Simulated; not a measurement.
Input and command of a calculation (plane waves; scalar-relativistic PAW potentials unless the input names others):

```yaml
crystal:
  lattice:
    - [0.0, 2.6957048548, 2.6957048548]
    - [2.6957048548, 0.0, 2.6957048548]
    - [2.6957048548, 2.6957048548, 0.0]
  atoms:
    - { symbol: Si, position: [0.1804449077, 0.3195550923, 0.3195550923] }
    - { symbol: Si, position: [0.6804449077, 0.8195550923, 0.8195550923] }
    - { symbol: Ni, position: [0.0, 0.0, 0.0] }
basis:
  ecutwfc: 420
kpoints:
  mp_grid: { grid: [16, 16, 16] }
hamiltonian:
  xc: pbesol
  hubbard: { sites: [{ species: Si, l: f, u_eff: 4.0 }] }
scf:
  occupations: { method: gaussian, width: 0.15 }
  max_iter: 100
output:
  forces: true
  eigenvalues: true
  stress: true
```

```bash
dft run input.yaml --threads 1 --pin off --max-ram 2560MiB --backend cpu --events-out ev --progress --plain --runs-dir out
```

Problem. Will this input run?

Solution. The program refuses it, because of a U on a shell that isn't there (hamiltonian.hubbard: not typed → {"sites": [{"species": "Si", "l": "f", "u_eff": 4.0}]}). Without that key it is accepted.

Abridged log:
```
Error: inconsistent input (hamiltonian.hubbard.sites[].l, hamiltonian.hubbard.sites[].shell): the file of Si doesn't list 4f, and it can't be added: PBE doesn't bind the shell 4f of the free atom, whose level lies at +1.08 eV. Type an atom or ion with it (hamiltonian.pseudopotentials.projection_atoms), take another file or name another shell
```